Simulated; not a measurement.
A surface is cut from this relaxed crystal of ZrO2:

```
CELL_PARAMETERS angstrom
3.60145 0.00000 0.00000
0.00000 3.60145 0.00000
0.00000 0.00000 5.22811
ATOMIC_POSITIONS crystal
Zr 0.00000 0.00000 0.00000
Zr 0.50000 0.50000 0.50000
O 0.00000 0.50000 0.19678
O 0.00000 0.50000 0.69678
O 0.50000 0.00000 0.30322
O 0.50000 0.00000 0.80322
```

Miller indices refer to the conventional cell of P4_2/nmc (No. 137), a = 3.601 Å, b = 3.601 Å, c = 5.228 Å, α = 90.00°, β = 90.00°, γ = 90.00°. The bulk's gap is 4.60 eV.

The (100) slab of 8 planes, 12.6 Å thick with 15 Å of vacuum as cut; outer planes ZrO2 (top) and ZrO2 (bottom).

These are results of an electronic-structure code, DFT r2SCAN, scalar-relativistic, plane waves, PAW, not measurements. Cutoff 500 eV; k points 7×5×1 on the computed 24-atom cell (Γ-centred); Gaussian smearing, width 0.05 eV; no spin polarisation. A dipole correction removes the field between periodic images along c.

The slab's middle planes relax by over 3 % too, so it holds no bulk-like region. Relaxation also shears the slab as a whole, so part of the moves and of the energy gained belongs to the bulk, not to the surface.

Results for the relaxed slab:

| Quantity | Value |
| --- | --- |
| Surface energy (mean of both faces) | 1.30 J/m² |
| Gap of the slab on the mesh | 4.03 eV |

Relaxation lowers the energy by 1.022 J/m² a face; the largest move is 1.520 Å.

```csv
plane (bottom to top),atoms,"spacing to next, bulk (Å)",relaxed (Å),change (%),rumpling (Å)
1,ZrO2,1.801,1.617,-10.2,0.391
2,ZrO2,1.801,2.099,+16.5,0.414
3,ZrO2,1.801,1.664,-7.6,0.348
4,ZrO2,1.801,2.052,+14.0,0.319
5,ZrO2,1.801,1.664,-7.6,0.319
6,ZrO2,1.801,2.099,+16.5,0.348
7,ZrO2,1.801,1.617,-10.2,0.414
8,ZrO2,,,,0.391
```

The gap is read on a mesh, which can miss the band edges, so it can be too wide.

The reference crystal is a form of ZrO2, which isn't its usual structure.

Wall times, where recorded: r2SCAN cell relaxation (6 atoms), 13 s on 2 threads of AMD EPYC 9R45 (Zen 5); r2SCAN single point (24 atoms), 2 min on 2 threads of Intel Xeon Platinum 8488C (Sapphire Rapids); r2SCAN relaxation (24 atoms), 23 min on 2 threads of Intel Xeon Platinum 8488C (Sapphire Rapids). Launch command: `dft run input.yaml --threads 2 --pin off --max-ram 5120MiB --backend cpu --events-out ev --progress --plain --runs-dir out`. The times give a sense of scale, and aren't a controlled comparison. The hosts were shared with other jobs. The program was a development build.
